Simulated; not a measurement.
# PbO (Litharge) under changes of volume

One of the cells (19.940 Å³/atom); the others are scaled copies at fixed shape and fractional positions:

```
Pb O
1.0
     3.99000    0.00000    0.00000
     0.00000    3.99000    0.00000
     0.00000    0.00000    5.01000
Pb O
2 2
Direct
  0.50000 0.00000 0.76000
  0.00000 0.50000 0.24000
  0.50000 0.50000 0.00000
  0.00000 0.00000 0.00000
```

| Quantity | Value |
| --- | --- |
| Program | unnamed code |
| Functional | PBEsol |
| Potentials or basis | all-electron LAPW, scalar-relativistic |
| Cutoff | 294 eV (chosen from the basis error) |
| Basis error allowed | 0.002 eV/atom |
| k mesh | 7 × 7 × 6 |
| Occupations | fermi-dirac, width 0.05 eV |
| Spin | no spin polarisation |

```tsv
volume (Å³/atom)	energy over the lowest point (meV/atom)	pressure (GPa)	gap on the mesh (eV)	largest force (eV/Å)
18.744	13.65	4.8	1.26	0.529
19.142	4.33	2.7	1.29	0.221
19.541	0.00	0.8	1.33	0.063
19.940	0.15	-0.9	1.36	0.326
20.339	4.27	-2.4	1.39	0.570
20.738	?	?	?	?
21.136	22.85	-5.0	1.44	1.005
```

**Question.** What does the run at 20.738 Å³/atom give?

**Answer.** Energy over the lowest point 11.97 meV/atom; pressure -3.8 GPa; gap on the mesh 1.41 eV; largest force 0.796 eV/Å.

Worked out: A Birch-Murnaghan fit of order 3 (a polynomial in V^(-2/3)) to the other rows has its minimum at 19.73 Å³/atom with B0 = V·E''(V) = 84 GPa and B' = 4.6 at fixed shape and positions, which overstates the stiffness. It gives 11.98 meV/atom at 20.738 Å³/atom, against the run's 11.97, and -dE/dV = -3.8 GPa, against -3.8. A straight line through the other rows of the gap, of slope 1.52 eV per unit of ln V, gives 1.42 eV, against the run's 1.41.

Energies are extrapolated to zero smearing.

Caveats: spin-orbit coupling is left out, which as a rule narrows the gap of such compounds by several tenths of an eV; an odd mesh through Γ misses points on the zone boundary, where band edges often lie; forces of over 1 eV/Å show positions far from the minimum, so gaps and moduli don't describe the material at rest (some runs).

The runs don't all hold the same shells in valence.

Run times: 7 timed runs behind this (PBEsol single point; inputs of 4 atoms) took 53 to 64 s of wall time each (median 60 s), on 2 threads of AMD EPYC 7R43 (Zen 3). Launch command: `dft run input.yaml --threads 2 --pin off --max-ram 6144MiB --backend cpu --events-out ev --progress --plain --runs-dir out`. The hosts were shared with other jobs. The program was a development build.
